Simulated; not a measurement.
# LaP5 (P2_1/m): a single-point run

Aim: a sound single-point run of LaP5 (P2_1/m). The structure is shown as the input types it.

Program: an electronic-structure code. Level of theory: DFT PBE, scalar-relativistic, plane waves, PAW. These are calculated values, not measurements.

1 further run of the same task is left out (it didn't finish).

### 1 The structure to begin with

The structure is monoclinic, space group P2_1/m (No. 11). The conventional cell has a = 4.933 Å, b = 9.719 Å, c = 5.616 Å, α = 90.00°, β = 105.47°, γ = 90.00°. Around La (site symmetry m) lie 8 P at 3.01 to 3.14 Å. P (site symmetry m) has 2 P at 2.23 Å and 2 La at 3.01 to 3.04 Å as nearest neighbours. P (site symmetry 1) is surrounded by 2 P at 2.19 to 2.23 Å and 2 La at 3.08 to 3.14 Å. Around P (site symmetry 1) lie 4 P at 2.19 to 3.09 Å and 1 La at 3.11 Å.

Structure file:

```cif
data_structure
_symmetry_space_group_name_H-M 'P2_1/m'
_symmetry_Int_Tables_number 11
_cell_length_a 4.9329
_cell_length_b 9.7192
_cell_length_c 5.6162
_cell_angle_alpha 90.000
_cell_angle_beta 105.470
_cell_angle_gamma 90.000
_cell_volume 259.51
loop_
_atom_site_label
_atom_site_type_symbol
_atom_site_symmetry_multiplicity
_atom_site_Wyckoff_symbol
_atom_site_fract_x
_atom_site_fract_y
_atom_site_fract_z
_atom_site_occupancy
La1 La 2 e 0.45087 0.25000 0.12404 1
P1 P 2 e 0.21413 0.25000 0.57140 1
P2 P 4 f 0.79489 0.04257 0.89043 1
P3 P 4 f 0.88091 0.09097 0.53750 1
```

### 2 The calculation

input.yaml reads:

```yaml
crystal:
  lattice:
    - [4.9328876099, 0.0, -0.0046018389]
    - [0.0, 9.7191686051, 0.0]
    - [-1.4930117413, 0.0, 5.4141245262]
  atoms:
    - { symbol: La, position: [0.450867235, 0.25, 0.1240394714] }
    - { symbol: La, position: [0.549132765, 0.75, 0.8759605286] }
    - { symbol: P, position: [0.2141264204, 0.25, 0.5713980164] }
    - { symbol: P, position: [0.7858735796, 0.75, 0.4286019836] }
    - { symbol: P, position: [0.7948888819, 0.0425654811, 0.8904287497] }
    - { symbol: P, position: [0.2051111181, 0.5425654811, 0.1095712503] }
    - { symbol: P, position: [0.2051111181, 0.9574345189, 0.1095712503] }
    - { symbol: P, position: [0.7948888819, 0.4574345189, 0.8904287497] }
    - { symbol: P, position: [0.8809129157, 0.0909694763, 0.5374984054] }
    - { symbol: P, position: [0.1190870843, 0.5909694763, 0.4625015946] }
    - { symbol: P, position: [0.1190870843, 0.9090305237, 0.4625015946] }
    - { symbol: P, position: [0.8809129157, 0.4090305237, 0.5374984054] }
basis:
  ecutwfc: 420
  ecutrho_ratio: 4
kpoints:
  mp_grid: { grid: [6, 4, 6] }
hamiltonian:
  xc: pbe
scf:
  occupations: { method: gaussian, width: 0.05 }
  mixing: { algorithm: broyden, beta: 1.0, ndim: 1, preconditioner: none }
  max_iter: 80
output:
  forces: true
  stress: true
```

The run is started by

```console
dft run input.yaml --threads 4 --pin off --max-ram 8192MiB --backend cpu --events-out ev --progress --plain --runs-dir out
```

**Question.** How will this run end, and is anything wrong with its input?

This run ends as converged. That alone doesn't make the input a sound one.

In the input, scf.mixing.algorithm is broyden; scf.mixing.beta is 1.0; scf.mixing.ndim is 1; scf.mixing.preconditioner is none. The risk: mixing too aggressive. Here it converged all the same; such a setting changes the road, not the converged state. Several mixing settings were changed at once, so this run can't tell how much each is to blame.

The test: delete scf.mixing.algorithm, scf.mixing.beta, scf.mixing.ndim and scf.mixing.preconditioner (the default then holds).

Cost: of two timed runs behind this (inputs of 12 atoms), the shorter took 68 s of wall time and the longer 1.9 min, on 4 threads of Intel Xeon Platinum 8259CL (Skylake/Cascade Lake). For example: PBE single point, 68 s. The hosts were shared, and the program was a development build.
